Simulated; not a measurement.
**LiMg: what the smearing entropy tells about the Fermi level**

Level of theory: DFT PBE, scalar-relativistic, plane waves, PAW.

```xyz
2
Lattice="3.4153 0.0000 0.0000 0.0000 3.4153 0.0000 0.0000 0.0000 3.4153" Properties=species:S:1:pos:R:3 pbc="T T T"
Li    0.0000    0.0000    0.0000
Mg    1.7077    1.7077    1.7077
```

The plane-wave cutoff is 420 eV, the Γ-centred k-mesh is 12×12×12 and the spin treatment is unpolarised.

The same metal under several smearings of width σ, on one mesh. F is the free energy, TS the smearing's entropy term for the cell of 2 atoms, and E = F + TS. Gaussian occupations are ½ erfc[(ε − μ)/σ], and N counts both spins.

```tsv
rule	σ (eV)	F − F(narrowest) (meV/atom)	TS (meV/cell)
Fermi–Dirac	0.02	-0.240	0.941
Fermi–Dirac	0.05	-1.484	6.569
Fermi–Dirac	0.1	-6.804	28.916
Fermi–Dirac	0.2	-27.873	108.941
Fermi–Dirac	0.5	-160.596	611.521
Gaussian	0.02	0.000	0.203
Gaussian	0.05	-0.224	0.879
Gaussian	0.1	-0.825	3.489
Gaussian	0.5	-26.805	105.076
```

Question: For a density of states N (both spins) that is flat over the smeared range, TS = Nσ²/2 (Gaussian) and (π²/3)Nσ² (Fermi–Dirac). What N does each run give?

Answer:
```
       rule  σ (eV) N (states/eV a cell)
Fermi–Dirac    0.02                  0.72
Fermi–Dirac    0.05                  0.80
Fermi–Dirac     0.1                  0.88
Fermi–Dirac     0.2                  0.83
Fermi–Dirac     0.5                  0.74
   Gaussian    0.02                  1.02
   Gaussian    0.05                  0.70
   Gaussian     0.1                  0.70
   Gaussian     0.5                  0.84
```

Equal entropy needs σ_Gauss = π√(2/3) σ_FD = 2.57 σ_FD, so a Fermi–Dirac width acts like a Gaussian one 2.57 times as large. At moderate widths N lies between 0.70 and 0.88. The drift shows structure in the density of states within the smeared window (a rise with width points to a dip at the Fermi level, a fall to a peak or a steep flank), or a mesh too coarse for the narrower widths. At the narrowest widths only the few mesh levels within σ of μ count, so N can scatter there.

Question: To second order F = E0 − TS/2 and E = E0 + TS/2. How well does E0 = (E + F)/2 undo the smearing?

Answer:
```
       rule  σ (eV) F − E0(narrowest) (meV/atom) (E + F)/2 − E0(narrowest) (meV/atom)
Fermi–Dirac    0.02                         -0.29                                 -0.06
Fermi–Dirac    0.05                         -1.53                                  0.11
Fermi–Dirac     0.1                         -6.85                                  0.37
Fermi–Dirac     0.2                        -27.92                                 -0.69
Fermi–Dirac     0.5                       -160.65                                 -7.77
   Gaussian    0.02                         -0.05                                  0.00
   Gaussian    0.05                         -0.27                                 -0.06
   Gaussian     0.1                         -0.88                                  0.00
   Gaussian     0.5                        -26.86                                 -0.59
```

At Fermi–Dirac 0.1 eV the free energy is off by -6.85 meV/atom and the mean by 0.37. What remains is of order σ⁴ plus the mesh error of the narrowest run, which is no exact reference. Forces and stress are derivatives of F, not of E0, so they keep the σ² error.

Run times: 9 timed runs behind this (PBE single point; inputs of 2 atoms) took 1 to 1.3 s of wall time each (median 1 s), on 2 threads (processor not recorded). The program was a development build.
